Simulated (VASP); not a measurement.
# HfO2 (Fm-3m) in VASP: single point with HSE06

Aim: the single point of HfO2 with HSE06.

Program: VASP 6.6.1. These are calculated values, not measurements. Logs are shortened: lines on timing, memory, paths and dates and some standing lists are left out, and cuts for length are marked.

### 1 Starting point

Symmetry: Fm-3m, No. 225, cubic system. The conventional cell has a = 5.019 Å, b = 5.019 Å, c = 5.019 Å, α = 90.00°, β = 90.00°, γ = 90.00°. Around Hf (site symmetry m-3m) lie 8 O at 2.17 Å. Around O (site symmetry -43m) lie 4 Hf at 2.17 Å.

Measurements of this composition are mostly on another form, of space group No. 14.

### 2 Single point, HSE06

POSCAR

```
HfO2
1.0
    0.0000000000      2.5093900000      2.5093900000
    2.5093900000      0.0000000000      2.5093900000
    2.5093900000      2.5093900000      0.0000000000
Hf O
1 2
Direct
    0.0000000000      0.0000000000      0.0000000000
    0.7500000000      0.7500000000      0.7500000000
    0.2500000000      0.2500000000      0.2500000000
```

INCAR.step1

```
PREC = Accurate
ENCUT = 520
EDIFF = 1E-5
ISMEAR = 0
SIGMA = 0.02
LREAL = False
LASPH = True
NELM = 80
ALGO = Normal
ISIF = 2
LWAVE = True
LCHARG = False
GGA = PE
```

INCAR.step2

```
PREC = Accurate
ENCUT = 520
EDIFF = 1E-7
ISMEAR = 0
SIGMA = 0.02
LREAL = False
LASPH = True
NELM = 80
ALGO = Normal
ISIF = 2
LWAVE = False
LCHARG = False
GGA = PE
LHFCALC = True
HFSCREEN = 0.2
PRECFOCK = Fast
ISTART = 1
```

KPOINTS

```
regular mesh
0
Gamma
  6 6 6
```

Potentials or basis: VASP PAW PBE potentials, release 64 (Hf_pv, O).

On the command line:

```
cat potpaw_PBE.64/Hf_pv/POTCAR potpaw_PBE.64/O/POTCAR > POTCAR
cp INCAR.step1 INCAR
mpirun -np 1 vasp_std > vasp.out
cp INCAR.step2 INCAR
mpirun -np 1 vasp_std > vasp.out
```

OUTCAR:

```text
PREC = Accurate
   ENCUT = 520
   EDIFF = 1E-7
   ISMEAR = 0
   LREAL = False
   LASPH = True
   NELM = 80
   ISIF = 2
   GGA = PE
   LHFCALC = True
   HFSCREEN = 0.2
   PRECFOCK = Fast
   ISTART = 1

 ion  position               nearest neighbor table
   1  0.000  0.000  0.000-   2 2.17   2 2.17   2 2.17   2 2.17   3 2.17   3 2.17   3 2.17   3 2.17

   2  0.750  0.750  0.750-   1 2.17   1 2.17   1 2.17   1 2.17
   3  0.250  0.250  0.250-   1 2.17   1 2.17   1 2.17   1 2.17

  LATTYP: Found a face centered cubic cell.
 ALAT       =     5.0187800000

  Lattice vectors:

 A1 = (   0.0000000000,   2.5093900000,   2.5093900000)
 A2 = (   2.5093900000,   0.0000000000,   2.5093900000)
 A3 = (   2.5093900000,   2.5093900000,   0.0000000000)

Analysis of symmetry for initial positions (statically):
=====================================================================
 Subroutine PRICEL returns:
 Original cell was already a primitive cell.

 Routine SETGRP: Setting up the symmetry group for a
 face centered cubic supercell.

 Subroutine GETGRP returns: Found 48 space group operations
 (whereof 48 operations were pure point group operations)
 out of a pool of 48 trial point group operations.

The static configuration has the point symmetry O_h .

Analysis of symmetry for dynamics (positions and initial velocities):
=====================================================================
 Subroutine PRICEL returns:
 Original cell was already a primitive cell.

 Routine SETGRP: Setting up the symmetry group for a
 face centered cubic supercell.

 Subroutine GETGRP returns: Found 48 space group operations
 (whereof 48 operations were pure point group operations)
 out of a pool of 48 trial point group operations.

The dynamic configuration has the point symmetry O_h .

 Subroutine INISYM returns: Found 48 space group operations
 (whereof 48 operations are pure point group operations),
 and found     1 'primitive' translations

----------------------------------------------------------------------------------------

                                     Primitive cell

  volume of cell :      31.6034

  direct lattice vectors                    reciprocal lattice vectors
     0.000000000  2.509390000  2.509390000    -0.199251611  0.199251611  0.199251611
     2.509390000  0.000000000  2.509390000     0.199251611 -0.199251611  0.199251611
     2.509390000  2.509390000  0.000000000     0.199251611  0.199251611 -0.199251611

  length of vectors
     3.548813371  3.548813371  3.548813371     0.345113914  0.345113914  0.345113914

  position of ions in fractional coordinates (direct lattice)
     0.000000000  0.000000000  0.000000000
     0.750000000  0.750000000  0.750000000
     0.250000000  0.250000000  0.250000000

  ion indices of the primitive-cell ions
   primitive index   ion index
                 1           1
                 2           2
                 3           3

----------------------------------------------------------------------------------------

 KPOINTS: regular mesh

Automatic generation of k-mesh.
 Grid dimensions read from file:
 generate k-points for:    6    6    6

 Generating k-lattice:

  Cartesian coordinates                     Fractional coordinates (reciprocal lattice)
    -0.033208602  0.033208602  0.033208602     0.166666667  0.000000000  0.000000000
     0.033208602 -0.033208602  0.033208602     0.000000000  0.166666667  0.000000000
     0.033208602  0.033208602 -0.033208602     0.000000000  0.000000000  0.166666667

  Length of vectors
     0.057518986  0.057518986  0.057518986

  Shift w.r.t. Gamma in fractional coordinates (k-lattice)
     0.000000000  0.000000000  0.000000000

 Subroutine IBZKPT returns following result:
 ===========================================

 Found     16 irreducible k-points:

 Following reciprocal coordinates:
            Coordinates               Weight
  0.000000  0.000000  0.000000      1.000000
  0.166667  0.000000  0.000000      8.000000
  0.333333  0.000000  0.000000      8.000000
  0.500000  0.000000  0.000000      4.000000
  0.166667  0.166667  0.000000      6.000000
  0.333333  0.166667  0.000000     24.000000
[... 8 lines left out ...]
 -0.333333  0.333333  0.166667     24.000000
 -0.333333  0.500000  0.166667     12.000000
   k-points           NKPTS =     16   k-points in BZ     NKDIM =    216   number of bands    NBANDS=     15
   number of dos      NEDOS =    301   number of ions     NIONS =      3
   total plane-waves  NPLWV =  21952
   dimension x,y,z NGX =    28 NGY =   28 NGZ =   28
   dimension x,y,z NGXF=    56 NGYF=   56 NGZF=   56
   ions per type =               1   2
   NGX,Y,Z   is equivalent  to a cutoff of  13.12, 13.12, 13.12 a.u.
   NGXF,Y,Z  is equivalent  to a cutoff of  26.23, 26.23, 26.23 a.u.
 SYSTEM =  unknown system
   PREC   = accura    normal or accurate (medium, high low for compatibility)
   ISTART =      1    job   : 0-new  1-cont  2-samecut
   ICHARG =      0    charge: 1-file 2-atom 10-const
   ISPIN  =      1    spin polarized calculation?
   LNONCOLLINEAR =      F non collinear calculations
   LSORBIT =      F    spin-orbit coupling
   LASPH  =      T    aspherical Exc in radial PAW
   ENCUT  =  520.0 eV  38.22 Ry    6.18 a.u.   6.60  6.60  6.60*2*pi/ulx,y,z
   NELM   =     80;   NELMIN=  2; NELMDL=  0     # of ELM steps
   EDIFF  = 0.1E-06   stopping-criterion for ELM
   LREAL  =      F    real-space projection
   EDIFFG = 0.1E-05   stopping-criterion for IOM
   NSW    =      0    number of steps for IOM
   IBRION =     -1    ionic relax: 0-MD 1-quasi-New 2-CG
   NFREE  =      0    steps in history (QN), initial steepest desc. (CG)
   ISIF   =      2    stress and relaxation
   ISYM   =      3    0-nonsym 1-usesym 2-fastsym
   POTIM  = 0.5000    time-step for ionic-motion
   TEBEG  =    0.0;   TEEND  =   0.0 temperature during run
   PSTRESS=    0.0 pullay stress
   NELECT =      22.0000    total number of electrons
   NUPDOWN=      -1.0000    fix difference up-down
   EMIN   =  10.00;   EMAX   =-10.00  energy-range for DOS
   EFERMI =   0.00;   METHOD = LEGACY
   ISMEAR =     0;   SIGMA  =   0.02  broadening in eV -4-tet -1-fermi 0-gaus
   EFERMI_NEDOS =   21; number of points for ismear=-14 and -15
   IALGO  =     38    algorithm
   IMIX   =      1    mixing-type and parameters
     AMIX     =   0.40;   BMIX     =  1.00
     AMIX_MAG =   1.60;   BMIX_MAG =  1.00
  volume/ion in A,a.u.               =      10.53        71.09
  Fermi-wavevector in a.u.,A,eV,Ry     =   1.450900  2.741804 28.641782  2.105112
  Thomas-Fermi vector in A             =   2.568459
   LORBIT       =      0    0 simple, 1 ext, 2 COOP (PROOUT), +10 PAW based schemes
   GGA     = PE    functional components
   LHFCALC =     T    Hartree Fock is set to
   PRECFOCK=fast      Normal, Fast or Accurate (Low or Medium for compatibility)
   ENCUT4O =  -1.0   cutoff for four orbital integrals eV
   NKREDX  =     1    reduce k-point grid by
   NKREDY  =     1    reduce k-point grid by
   NKREDZ  =     1    reduce k-point grid by
   AEXX    =    0.2500 exact exchange contribution
   HFSCREEN=    0.2000 screening length (either q_TF or 0.3 A-1)
   HFSCREENC=   0.2000 screening length for correlation (either q_TF or 0.3 A-1)
   ENCUTFOCK=  -1.0 apply spherical cutoff to Coloumb kernel
   IVDW    =     0    specifies the selected vdW correction
   LEPSILON=     F    determine dielectric tensor
   LRPA    =     F    only Hartree local field effects (RPA)
 non-spin polarized calculation
 Gauss-broadening in eV      SIGMA  =   0.02
  energy-cutoff  :      520.00
  volume of cell :       31.60
 maximum number of plane-waves:       869
 NGX is ok and might be reduce to    28
  NGX = 16; NGY = 16; NGZ = 16

 number of electron      21.9999997 magnetization

 Free energy of the ion-electron system (eV)
  ---------------------------------------------------
  ext. energy  EPLUGINS =         0.00000000
  ---------------------------------------------------
  free energy    TOTEN  =       -36.34537233 eV

  energy without entropy =      -36.34537233  energy(sigma->0) =      -36.34537233

 E-fermi :   3.6902     XC(G=0):  -9.8112

 val. band max:        3.4774487755   @ k =   0.5000   0.5000   0.0000
 cond. band min:       8.9395442225   @ k =   0.5000   0.5000   0.0000
 fundamental gap:      5.4620954470
 Fermi energy:         3.6902471782

 k-point     1 :       0.0000    0.0000    0.0000
  band No.  band energies     occupation
      1     -27.5764      2.00000
      2     -27.5764      2.00000
      3     -27.5764      2.00000
      4     -17.1763      2.00000
      5     -13.8134      2.00000
      6      -2.5109      2.00000
      7      -2.5109      2.00000
      8      -2.5109      2.00000
      9       2.7932      2.00000
     10       2.7932      2.00000
     11       2.7932      2.00000
     12       9.0523      0.00000
     13       9.0523      0.00000
     14      11.1741      0.00000
     15      16.2925      0.00000

 k-point     2 :       0.1667    0.0000    0.0000
  band No.  band energies     occupation
      1     -27.7368      2.00000
      2     -27.5938      2.00000
      3     -27.5938      2.00000
      4     -16.7580      2.00000
      5     -14.1301      2.00000
      6      -2.2190      2.00000
      7      -2.2190      2.00000
      8      -1.7056      2.00000
      9       2.0103      2.00000
     10       2.3150      2.00000
     11       2.3150      2.00000
     12       9.5437      0.00000
     13       9.5437      0.00000
     14      12.1204      0.00000
     15      15.0415      0.00000
[... 221 lines left out ...]
      3     -27.7108      2.00000
      4     -15.1740      2.00000
      5     -14.8350      2.00000
      6      -1.9961      2.00000
      7      -1.9562      2.00000
      8      -0.0128      2.00000
      9       0.8050      2.00000
     10       2.1171      2.00000
     11       2.6177      2.00000
     12       9.8860      0.00000
     13      10.4697      0.00000
     14      12.5137      0.00000
     15      13.1367      0.00000

 k-point    16 :      -0.3333    0.5000    0.1667
  band No.  band energies     occupation
      1     -28.0959      2.00000
      2     -27.8666      2.00000
      3     -27.7487      2.00000
      4     -15.1082      2.00000
      5     -14.7930      2.00000
      6      -3.0102      2.00000
      7      -1.3797      2.00000
      8       0.0966      2.00000
      9       1.1724      2.00000
     10       1.8923      2.00000
     11       3.3050      2.00000
     12       9.6792      0.00000
     13      10.7520      0.00000
     14      12.2682      0.00000
     15      12.9550      0.00000

------------------------ aborting loop because EDIFF is reached ----------------------------------------

  FORCE on cell =-STRESS in cart. coord.  units (eV):
  Direction    XX          YY          ZZ          XY          YZ          ZX
  --------------------------------------------------------------------------------------
  -------------------------------------------------------------------------------------
  Total        0.2141446      0.2141446      0.2141446      0.0000000     -0.0000000      0.0000000
  in kB       10.8563349     10.8563349     10.8563349      0.0000000     -0.0000000      0.0000000
  external PRESSURE =      10.8563349 kB  Pullay stress =       0.0000000 kB

 VOLUME and BASIS-vectors are now :
 -----------------------------------------------------------------------------
  energy-cutoff  :      520.00
  volume of cell :       31.60
      direct lattice vectors                 reciprocal lattice vectors
     0.000000000  2.509390000  2.509390000    -0.199251611  0.199251611  0.199251611
     2.509390000  0.000000000  2.509390000     0.199251611 -0.199251611  0.199251611
     2.509390000  2.509390000  0.000000000     0.199251611  0.199251611 -0.199251611

 POSITION                                       TOTAL-FORCE (eV/Angst)
 -----------------------------------------------------------------------------------
      0.00000      0.00000      0.00000        -0.000000     -0.000000      0.000000
      3.76408      3.76408      3.76408         0.000000     -0.000000      0.000000
      1.25469      1.25469      1.25469        -0.000000      0.000000     -0.000000
 -----------------------------------------------------------------------------------
    total drift:                                0.000000      0.000000      0.000000

  FREE ENERGIE OF THE ION-ELECTRON SYSTEM (eV)
  ---------------------------------------------------
  free  energy   TOTEN  =       -36.3453723261 eV

  energy  without entropy=      -36.3453723261  energy(sigma->0) =      -36.34537233
```

Wall time 18 min (1 thread of Intel Xeon Platinum 8488C (Sapphire Rapids), shared host); peak memory 0.26 GiB.

Results:

```
Free energy            : -36.3454 eV
Pressure               : 1.1 GPa
Band gap on the k mesh : 5.46 eV, direct
```

Caveat: the PAW data sets were made with another functional, which shifts forces and pressure a little; spin-orbit coupling is left out, which moves the levels of the heavy elements. A k mesh can miss the band edges.
